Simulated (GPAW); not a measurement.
# SnS2 (Berndtite-2T) (P-3m1) in GPAW: convergence with convergence criteria

Aim: find how far convergence criteria must go before the results for SnS2 (Berndtite-2T) settle, at LDA. This setting moves, with any that are tied to it; all else stays.

All numbers are computed with GPAW 26.7.0; they aren't measurements. Logs are shortened: lines on timing, memory, paths and dates and some standing lists are left out, and cuts for length are marked. The log counts tension as positive stress, the text compression.

## (1) The crystal as given

The structure is trigonal, space group P-3m1 (No. 164). The conventional cell has a = 3.639 Å, b = 3.639 Å, c = 5.868 Å, α = 90.00°, β = 90.00°, γ = 120.00°. Sn (site symmetry -3m) is surrounded by 6 S at 2.56 Å. S (site symmetry 3m) has 3 Sn at 2.56 Å as nearest neighbours.

## (2) With convergence criteria density=0.001 energy=0.01 eigenstates=0.0001

run.py

```python
from ase.dft.bandgap import bandgap
from ase.io import read, write
from ase.units import GPa
from gpaw import GPAW, PW

atoms = read('POSCAR')

calc = GPAW(mode=PW(600),
            xc='LDA',
            kpts={'size': (6, 6, 4), 'gamma': True},
            occupations={'name': 'fermi-dirac', 'width': 0.05},
            nbands=24,
            convergence={'density': 0.001, 'energy': 0.01, 'eigenstates': 0.0001},
            maxiter=100,
            txt='gpaw.txt')
atoms.calc = calc
energy = atoms.get_potential_energy()
forces = atoms.get_forces()
stress = atoms.get_stress()
calc.write('gs.gpw')
write('result.traj', atoms)
print(f'Energy: {energy:.6f} eV')
print('Forces (eV/A):')
print(forces.round(4))
print('Stress (GPa):', (stress / GPa).round(3))
print('Fermi level:', round(calc.get_fermi_level(), 4), 'eV')
print(f'Gap: {bandgap(calc)[0]:.4f} eV, direct: {bandgap(calc, direct=True)[0]:.4f} eV')
```

POSCAR

```
SnS2
1.0
    3.6390000000      0.0000000000      0.0000000000
   -1.8195000000      3.1514664444      0.0000000000
    0.0000000000      0.0000000000      5.8680000000
Sn S
1 2
Direct
    0.0000000000      0.0000000000      0.0000000000
    0.6666666667      0.3333333333      0.7500000000
    0.3333333333      0.6666666667      0.2500000000
```

Potentials or basis: the program's PAW data sets (release 1.2.1) made for this functional, pw.

Command:

```sh
OMP_NUM_THREADS=1 python run.py
```

gpaw.txt:

```text
__  _  _
 | _ |_)|_||  |
 |__||  | ||/\| - 26.7.0

Input parameters:
  mode=PW(ecut=600.0),
  convergence={'density': 0.001, 'energy': 0.01, 'eigenstates': 0.0001},
  kpts=MonkhorstPack(size=(6, 6, 4), gamma=True),
  maxiter=100,
  nbands=24,
  occupations=Occupations(name='fermi-dirac', width=0.05),
  xc=XC(name='LDA')

Diagonalizing LCAO Hamiltonian
Converting LCAO to pw mode

            S

         S

       Sn

Atoms  # Å, Bohr magnetons
|   | symbol |         x |        y |        z |    initial magnetic moments |
|---|--------|-----------|----------|----------|-----------------------------|
| 0 |     Sn |  0.000000 | 0.000000 | 0.000000 | ( 0.0000,  0.0000,  0.0000) |
| 1 |      S |  1.819500 | 1.050489 | 4.401000 | ( 0.0000,  0.0000,  0.0000) |
| 2 |      S | -0.000000 | 2.100978 | 1.467000 | ( 0.0000,  0.0000,  0.0000) |

Unit cell  # Å
| periodic |         x |        y |        z |  lengths |     angles |
|----------|-----------|----------|----------|----------|------------|
|      yes |  3.639000 | 0.000000 | 0.000000 | 3.639000 |  90.000000 |
|      yes | -1.819500 | 3.151466 | 0.000000 | 3.639000 |  90.000000 |
|      yes |  0.000000 | 0.000000 | 5.868000 | 5.868000 | 120.000000 |

Number of symmetries: 12
Symmetry operations  # r_c * U_cc + t_c -> r_c
|    | kind |            matrix            |
|----|------|------------------------------|
|  0 |  σ   |  1, 1, 0,  0,-1, 0,  0, 0, 1 |
|  1 |  S6  |  1, 1, 0, -1, 0, 0,  0, 0,-1 |
|  2 |  E   |  1, 0, 0,  0, 1, 0,  0, 0, 1 |
|  3 |  C2  |  1, 0, 0, -1,-1, 0,  0, 0,-1 |
|  4 |  C2  |  0, 1, 0,  1, 0, 0,  0, 0,-1 |
|  5 |  C3  |  0, 1, 0, -1,-1, 0,  0, 0, 1 |
|  6 |  S6  |  0,-1, 0,  1, 1, 0,  0, 0,-1 |
|  7 |  σ   |  0,-1, 0, -1, 0, 0,  0, 0, 1 |
|  8 |  σ   | -1, 0, 0,  1, 1, 0,  0, 0, 1 |
|  9 |  i   | -1, 0, 0,  0,-1, 0,  0, 0,-1 |
| 10 |  C3  | -1,-1, 0,  1, 0, 0,  0, 0, 1 |
| 11 |  C2  | -1,-1, 0,  0, 1, 0,  0, 0,-1 |

BZ-sampling:
  Number of BZ points: 144
  Number of IBZ points: 24

  Monkhorst-Pack size: [6, 6, 4]
  Monkhorst-Pack shift: [0.08333333333333333, 0.08333333333333333, 0.125]

K-points  # in reciprocal-cell coordinates
|     |                                coordinates |     weight |
|-----|--------------------------------------------|------------|
|   0 | (  0.00000000,   0.00000000,   0.00000000) | 0.00694444 |
|   1 | (  0.00000000,   0.00000000,   0.25000000) | 0.01388889 |
|   2 | (  0.00000000,   0.00000000,   0.50000000) | 0.00694444 |
|   3 | (  0.16666667,   0.00000000,  -0.25000000) | 0.04166667 |
|   4 | (  0.16666667,   0.00000000,   0.00000000) | 0.04166667 |
|   5 | (  0.16666667,   0.00000000,   0.25000000) | 0.04166667 |
|   6 | (  0.16666667,   0.00000000,   0.50000000) | 0.04166667 |
|   7 | (  0.33333333,  -0.16666667,   0.00000000) | 0.04166667 |
|   8 | (  0.33333333,  -0.16666667,   0.25000000) | 0.08333333 |
|   9 | (  0.33333333,  -0.16666667,   0.50000000) | 0.04166667 |
| ... |                                            |            |
|  23 | (  0.50000000,   0.50000000,   0.50000000) | 0.02083333 |

Plane wave coefficients: 2297
Cutoff: 600.0 eV

Spin-components: 1 (collinear spins)
Bands:           24
Projectors:      16
Spin-degeneracy: 2
Datatype:        complex128

Parallelization:
  kpt:    1
  domain: 1
  band:   1

Density:
  Valence electrons: 26.0
  Components: 1
  Grid points: [21 21 35]
  Charge: 0.0  # |e|

Potential:
  Grid points: [21 21 35]

species:
  Sn:
    name:    Tin
    Z:       50.0
    valence: 14
    core:    36
    charge:  0.0  # [|e|]
    compensation charges:
      type: gauss
      rc: 0.38  # [Å]
      lmax: 2
    cutoffs:
      filter: 2.23  # [Å]
      core: 2.35  # [Å]
    projectors
    | kind |    occ | energy [eV] | rcut [Å] |
    |------|--------|-------------|----------|
    |   5s |  2.000 |     -10.799 |    1.201 |
    |   5p |  2.000 |      -3.869 |    1.270 |
    |   4d | 10.000 |     -25.910 |    1.185 |
    |    s |        |      16.413 |    1.201 |
    |    p |        |      23.342 |    1.270 |
    |    d |        |       1.302 |    1.185 |

    Using partial waves for Sn as LCAO basis

  S:
    name:    Sulfur
    Z:       16.0
    valence: 6
    core:    10
    charge:  0.0  # [|e|]
    compensation charges:
      type: gauss
      rc: 0.24  # [Å]
      lmax: 2
    cutoffs:
      filter: 1.77  # [Å]
      core: 1.66  # [Å]
    projectors
    | kind |    occ | energy [eV] | rcut [Å] |
    |------|--------|-------------|----------|
    |   3s |  2.000 |     -17.278 |    0.974 |
    |   3p |  4.000 |      -7.106 |    0.979 |
    |    s |        |       9.933 |    0.974 |
    |    p |        |      20.105 |    0.979 |
    |    d |        |       0.000 |    0.900 |

    Using partial waves for S as LCAO basis

Reference energy: -189514.754698  # eV

eigensolver:
  PPCG
  Converge bands: occupied
  niter=2

density mixing:
  MSR1-Mixer
  Pratt-step length: 0.05
  Maximum mixing coefficient: 0.75
  Old densities: 10
  SVD Regularization: 0.005
  Good broyden scale: 1.0
  Trust region scale: 1.0
  Backstep threshold: 4.0
  History deletion threshold: 6.0
  Fourier metric: weight=20.0, sigma=0.015

occupation numbers:
  Fermi-Dirac:
    width: 0.0500  # eV

poisson solver:
  ecut: 4800.0  # eV

xc functional:
  name: None

convergence criteria:
- Maximum integral of absolute [dens]ity change: 0.001 electrons / valence electron
- Maximum [total energy] change in last 3 cyles: 0.01 eV / valence electron
- Maximum integral of absolute [eigenst]ate change: 0.0001 eV^2 / valence electron
maximum number of iterations: 100

SCF iterations
|iter     | |      energy | eigst |  dens |
|---------|-|-------------|-------|-------|
|iter:   1| |  -15.752085 | +0.14 |       |
|iter:   2| |  -15.666412 | -1.79 | -1.17 |
|iter:   3| |  -15.341923 | -1.67 | -1.21 |
|iter:   4| |  -15.304535 | -2.51 | -1.66 |
|iter:   5| |  -15.302579c| -4.07c| -2.06 |
|iter:   6| |  -15.301913c| -4.16c| -2.38 |
|iter:   7| |  -15.301913c| -5.02c| -3.41c|

Converged in 7 steps
Energy contributions relative to reference atoms: (reference = -189514.754698)

Energy contributions:
  Kinetic:          19.097875
  Coulomb:         -17.474063
  Zero:              0.088856
  External:          0.000000
  Xc:              -17.014580
  Entropy:          -0.000000
  Spinorbit:         0.000000
  ----------------------------
  Free energy:     -15.301913
  Extrapolated:    -15.301913

dipole moment: (-6.096790, -10.559949, -19.662523)  # |e|*Ang

Fermi level: 5.202
Eigenvalues  # (at kpt = [0.000, 0.000, 0.000])
| band index |      eig [eV] | occ [0-2] |
|------------|---------------|-----------|
|          0 |       -16.315 |     2.000 |
|        ... |               |           |
|          5 |        -9.341 |     2.000 |
|          6 |        -7.199 |     2.000 |
|          7 |        -1.201 |     2.000 |
|          8 |         3.887 |     2.000 |
|          9 |         3.887 |     2.000 |
|         10 |         4.195 |     2.000 |
[... 8 lines left out ...]
|         19 |        13.973 |     0.000 |
|         20 |        14.881 |     0.000 |
|        ... |               |           |
|         23 |        15.935 |     0.000 |

Gap: 1.290 eV
Transition (v -> c):
  (s=0, k=0, n=12, [0.00, 0.00, 0.00]) -> (s=0, k=22, n=13, [0.50, 0.50, 0.25])
Direct/indirect transitions are different
Direct gap: 1.728 eV
Transition at: (s=0, k=0, n=12, [0.00, 0.00, 0.00])

Forces  # eV/Ang
|        x |       y |        z |
|----------|---------|----------|
|  0.00000 | 0.00000 |  0.00000 |  # Sn   0
| -0.00000 | 0.00000 |  0.03656 |  # S    1
|  0.00000 | 0.00000 | -0.03656 |  # S    2

Stress tensor  # eV/Ang^3
|        x |         y |         z |
|----------|-----------|-----------|
| 0.006147 |  0.000000 |  0.000000 |
| 0.000000 |  0.006147 | -0.000000 |
| 0.000000 | -0.000000 |  0.006998 |

# Writing to gs.gpw (mode='')
```

Wall time 19 s (1 thread of Arm Neoverse V1, shared host); peak memory 0.17 GiB.

Results:

```yaml
Free_energy: -15.3019 eV
Pressure: -1.0 GPa
Largest_force: 0.037 eV/Å
Band_gap_on_the_k_mesh: 1.29 eV, indirect (least direct gap 1.73 eV)
```

## (3) With convergence criteria default

run.py: that of step 2 with these lines changed.

```diff
@@ -12,3 +12,2 @@
             nbands=24,
-            convergence={'density': 0.001, 'energy': 0.01, 'eigenstates': 0.0001},
             maxiter=100,
```

POSCAR is that of step 2.

Potentials or basis: the program's PAW data sets (release 1.2.1) made for this functional, pw.

Command:

```sh
OMP_NUM_THREADS=1 python run.py
```

It took 24 s on 1 thread of Arm Neoverse V1, shared host; peak memory 0.17 GiB.

The run converged. Its results:

* Free energy: -15.3019 eV
* Pressure: -1.0 GPa
* Largest force: 0.041 eV/Å
* Band gap on the k mesh: 1.29 eV, indirect (least direct gap 1.73 eV)

## (4) With convergence criteria density=1e-05 energy=1e-05

run.py: that of step 3 with these lines changed.

```diff
@@ -12,2 +12,3 @@
             nbands=24,
+            convergence={'density': 1e-05, 'energy': 1e-05},
             maxiter=100,
```

POSCAR is that of step 3.

Command:

```sh
OMP_NUM_THREADS=1 python run.py
```

Wall time 25 s (1 thread of Arm Neoverse V1, shared host); peak memory 0.17 GiB.

The run converged. Its results:

```
Free energy            : -15.3019 eV
Pressure               : -1.0 GPa
Largest force          : 0.041 eV/Å
Band gap on the k mesh : 1.29 eV, indirect (least direct gap 1.73 eV)
```

## (5) With convergence criteria density=1e-05 forces=0.0001

run.py: that of step 4 with these lines changed.

```diff
@@ -12,3 +12,3 @@
             nbands=24,
-            convergence={'density': 1e-05, 'energy': 1e-05},
+            convergence={'density': 1e-05, 'forces': 0.0001},
             maxiter=100,
```

POSCAR is that of step 4.

Command:

```sh
OMP_NUM_THREADS=1 python run.py
```

It took 26 s on 1 thread of Arm Neoverse V1, shared host; peak memory 0.17 GiB.

Results (log left out):

```yaml
Free_energy: -15.3019 eV
Pressure: -1.0 GPa
Largest_force: 0.041 eV/Å
Band_gap_on_the_k_mesh: 1.29 eV, indirect (least direct gap 1.73 eV)
```

## (6) With convergence criteria density=1e-06 energy=1e-06 eigenstates=1e-10

run.py: that of step 5 with these lines changed.

```diff
@@ -12,3 +12,3 @@
             nbands=24,
-            convergence={'density': 1e-05, 'forces': 0.0001},
+            convergence={'density': 1e-06, 'energy': 1e-06, 'eigenstates': 1e-10},
             maxiter=100,
```

POSCAR is that of step 5.

Potentials or basis: the program's PAW data sets (release 1.2.1) made for this functional, pw.

Command:

```sh
OMP_NUM_THREADS=1 python run.py
```

Wall time 29 s (1 thread of Arm Neoverse V1, shared host); peak memory 0.17 GiB.

The run converged. Its results:

```yaml
Free_energy: -15.3019 eV
Pressure: -1.0 GPa
Largest_force: 0.041 eV/Å
Band_gap_on_the_k_mesh: 1.29 eV, indirect (least direct gap 1.73 eV)
```

## (7) Result

```csv
convergence criteria,"energy less the tightest run, at zero smearing (meV/atom)",largest force (eV/Å),SCF cycles,CPU time (s),peak memory (GiB)
density=0.001 energy=0.01 eigenstates=0.0001,0.00,0.037,7,19,0.17
default,0.00,0.041,9,24,0.17
density=1e-05 energy=1e-05,0.00,0.041,10,25,0.17
density=1e-05 forces=0.0001,0.00,0.041,11,26,0.17
density=1e-06 energy=1e-06 eigenstates=1e-10,0.00,0.041,11,29,0.17
```

Against the tightest run, the energy stays within 1 meV/atom from density=0.001 energy=0.01 eigenstates=0.0001 on; the largest force stays within 0.005 eV/Å from density=0.001 energy=0.01 eigenstates=0.0001 on. The tightest run that finished is the yardstick and may itself not be fully converged.

Caveats: spin-orbit coupling is left out, which moves the levels of the heavy elements.
